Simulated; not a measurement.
Crystal: GeSe.

```
CELL_PARAMETERS angstrom
10.79000 0.00000 0.00000
0.00000 3.82000 0.00000
0.00000 0.00000 4.38000
ATOMIC_POSITIONS crystal
Se 0.14800 0.25000 0.50300
Se 0.64800 0.25000 0.99700
Se 0.35200 0.75000 0.00300
Se 0.85200 0.75000 0.49700
Ge 0.87900 0.25000 0.10600
Ge 0.37900 0.25000 0.39400
Ge 0.62100 0.75000 0.60600
Ge 0.12100 0.75000 0.89400
```

Base run:

| Quantity | Value |
| --- | --- |
| Program | unnamed code |
| Functional | BLYP |
| Potentials or basis | built-in PAW |
| Cutoff | 420 eV (not typed: the program's choice for these potentials) |
| k mesh | 3 × 7 × 6 |
| Occupations | fermi-dirac, width 0.05 eV |
| Spin | no spin polarisation |

Its results: band gap on the k mesh 0.75 eV, indirect (least direct gap 0.84 eV); pressure 8.0 GPa; largest force 0.309 eV/Å.

Task: After a change of settings the same cell gave: band gap on the k mesh 0.85 eV, indirect (least direct gap 0.94 eV); pressure 1.9 GPa; largest force 0.212 eV/Å. Which change was it?
A. functional from BLYP to LDA
B. functional from BLYP to PBEsol
C. functional from BLYP to r2SCAN; cutoff from 420 eV (not typed: the program's choice for these potentials) to 500 eV (not typed: the program's choice for these potentials)

Result: C.

r2SCAN gives the wider gap, since meta-GGAs in the generalised Kohn-Sham scheme recover part of the derivative discontinuity.

Caveats: the PAW data sets come from PBE, with cores solved anew for the run's functional, which leaves a small shift of forces and pressure.

Runs at the PBE level aren't shown here.

Wall time of the runs with 8 atoms in the input: BLYP band structure, 18 s; PBEsol band structure, 21 s; LDA band structure, 28 s; r2SCAN band structure, 43 s. They ran on 4 threads of Intel Xeon at 2.7 GHz. Launch command: `dft run input.yaml --threads 4 --pin off --max-ram 11264MiB --backend cpu --events-out ev --progress --plain --runs-dir out`. Each time covers all that its run computed. The hosts were shared with other jobs. The program was a development build.
